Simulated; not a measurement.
**TmI2: band structure with PBEsol**

The system is TmI2.

```xyz
3
Lattice="4.0902 0.0000 0.0000 -2.0451 3.5422 0.0000 0.0000 0.0000 7.6093" Properties=species:S:1:pos:R:3 pbc="T T T"
Tm    0.0000    0.0000    0.0000
I     0.0000    2.3614    1.8966
I     2.0451    1.1807    5.7127
```

The cell comes from a database or a generator and needn't be the stable form of this composition.

* Program: an electronic-structure code
* Task: band structure
* Functional: PBEsol
* Potentials or basis: built-in PAW
* Cutoff: 420 eV (not typed: the program's choice for these potentials)
* k mesh: 8 × 8 × 4
* Occupations: fermi-dirac, width 0.05 eV
* Spin: non-collinear spin, ferromagnetic start, spin-orbit coupling
* Starting moments: [[2.0, 0.0, 0.0], [0.0, 0.0, 0.0], [0.0, 0.0, 0.0]] μB
* Path: [["G", "M", "K", "G", "A", "L", "H", "A"], ["L", "M"], ["K", "H"]]
* Points for each segment of the path: 14

The pressure is 1.7 GPa, the band gap on the k mesh is none (metal or under the smearing width) and the net moment is 0.79 μB per cell. The absolute moment is 1.03 μB per cell.

Stress tensor (GPa, compression positive):
```
2.40 0.00 0.00
0.00 2.39 0.00
0.00 0.00 0.18
```

Levels at the corners of the path, in eV from the Fermi level:
| point | band 53 | band 54 | band 55 | band 56 | band 57 | band 58 | band 59 | band 60 | band 61 | band 62 |
| --- | --- | --- | --- | --- | --- | --- | --- | --- | --- | --- |
| Γ | -0.44 | -0.41 | -0.19 | -0.15 | 0.00 | 0.10 | 0.69 | 0.69 | 1.62 | 1.63 |
| M | -0.51 | -0.47 | -0.23 | -0.21 | -0.05 | -0.04 | -0.02 | 0.08 | 2.47 | 2.48 |
| K | -0.52 | -0.50 | -0.25 | -0.23 | -0.05 | 0.07 | 2.07 | 2.08 | 2.10 | 2.12 |
| Γ | -0.44 | -0.41 | -0.19 | -0.15 | 0.00 | 0.10 | 0.69 | 0.69 | 1.62 | 1.63 |
| A | -0.44 | -0.42 | -0.21 | -0.16 | 0.00 | 0.09 | 1.25 | 1.28 | 1.69 | 1.70 |
| L | -0.51 | -0.46 | -0.23 | -0.21 | -0.11 | -0.10 | -0.02 | 0.08 | 2.27 | 2.27 |
| H | -0.51 | -0.50 | -0.25 | -0.23 | -0.06 | 0.07 | 1.63 | 1.63 | 1.69 | 1.70 |
| A | -0.44 | -0.42 | -0.21 | -0.16 | 0.00 | 0.09 | 1.25 | 1.28 | 1.69 | 1.70 |
| L | -0.51 | -0.46 | -0.23 | -0.21 | -0.11 | -0.10 | -0.02 | 0.08 | 2.27 | 2.27 |
| M | -0.51 | -0.47 | -0.23 | -0.21 | -0.05 | -0.04 | -0.02 | 0.08 | 2.47 | 2.48 |
| K | -0.52 | -0.50 | -0.25 | -0.23 | -0.05 | 0.07 | 2.07 | 2.08 | 2.10 | 2.12 |
| H | -0.51 | -0.50 | -0.25 | -0.23 | -0.06 | 0.07 | 1.63 | 1.63 | 1.69 | 1.70 |

Moments on the atoms (μB; x, y, z):
```
Tm  0.81 0.00 0.00
I   0.00 0.00 0.00
I   0.00 0.00 0.00
```

Wall time 6 min on 2 threads of Arm Neoverse V2, on a shared host, peak memory 1.5 GiB.

Caveat: the magnetic or orbital state may not be the lowest; this functional lacks dispersion, which binds the layers, so the pressure and a relaxed spacing across them are unreliable; without U or exact exchange the f levels are misplaced, which can close gaps and shift moments and volumes; the PAW data sets come from PBE, with cores solved anew for the run's functional, which leaves a small shift of forces and pressure; the thresholds are loose for stress. The state reached can hang on the start; a lower one may exist.
